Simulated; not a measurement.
A 5-atom cell of OH3Cl (R3m) from a materials database, relaxed with r2SCAN+rVV10. It is trigonal, R3m (No. 160); a = 4.827 Å, c = 8.074 Å in the conventional setting, 10.86 Å³ an atom. H is surrounded by 1 O at 1.01 Å and 1 Cl at 1.93 Å; Cl is surrounded by 3 H at 1.93 Å; O is surrounded by 3 H at 1.01 Å.

The axes x, y and z are those of this cell:
```
H Cl O
1.0
     2.41341    1.39338    2.69120
    -2.41341    1.39338    2.69120
     0.00000   -2.78677    2.69120
H Cl O
3 1 1
Cartesian
  0.8300 0.4792 3.3480
  -0.8300 0.4792 3.3480
  0.0000 -0.9585 3.3480
  0.0000 0.0000 0.0333
  0.0000 0.0000 3.6801
```

Unstrained: PBE gives a direct gap of 5.398 eV at Γ. With r2SCAN the gap is 6.003 eV and direct, at Γ. With HSE06 the gap is 6.825 eV and direct, at Γ. Meshes: PBE 8×8×8, r2SCAN 8×8×8, HSE06 4×4×4. Strains are changes of length per length, and xy shears are angles. After each strain the atoms were relaxed again with r2SCAN+rVV10 in this cell and within any symmetry left, so distortions that break it or need a larger cell weren't tested; points keep the names that they have in the unstrained zone. No spin polarisation and no zero-point or thermal motion.

Question: Apply xy shear, engineering strain (angle) +0.73 %. How far does the gap move, against the unstrained cell?

Answer: PBE: the gap goes from 5.398 to 5.397 eV (-0.001 eV); with r2SCAN the top three valence levels at Γ, grouped 1+2 from the top over 491 meV, become 1+1+1 over 498 meV. r2SCAN: the gap goes from 6.003 to 6.003 eV (-0.001 eV). HSE06: the gap goes from 6.825 to 6.824 eV (-0.001 eV).

Question: Estimate what uniaxial -1.18 % along y, other directions held does to the gap.

Answer: PBE: the gap goes from 5.398 to 5.457 eV (+0.059 eV); with r2SCAN the top three valence levels at Γ, grouped 1+2 from the top over 491 meV, become 1+1+1 over 482 meV. r2SCAN: the gap goes from 6.003 to 6.063 eV (+0.060 eV). HSE06: the gap goes from 6.825 to 6.886 eV (+0.061 eV).

Question: Estimate what biaxial -3.98 % in x and y, z held does to the gap.

Answer: PBE: the gap goes from 5.398 to 5.792 eV (+0.394 eV); with r2SCAN the top three valence levels at Γ, grouped 1+2 from the top over 491 meV, become 1+2 over 349 meV. r2SCAN: the gap goes from 6.003 to 6.408 eV (+0.404 eV). HSE06: the gap goes from 6.825 to 7.235 eV (+0.410 eV).

The meshes of the hybrids are coarse, so their gaps aren't converged to the digits shown.

The splittings at Γ are without spin-orbit coupling, which regroups them where it is of like size.

Wall-clock times with 5 atoms in the input: PBE single point (4 runs), 2.8 to 11 s each; r2SCAN single point (4 runs), 6.8 to 30 s each; HSE06 single point (4 runs), 22 to 42 s each. They ran on 4 threads of Arm Neoverse N1. Launch command: `dft run input.yaml --threads 4 --pin off --max-ram 4608MiB --backend cpu --events-out ev --progress --plain --runs-dir out`. This isn't a like-for-like benchmark. The hosts were shared, and the program was a development build.
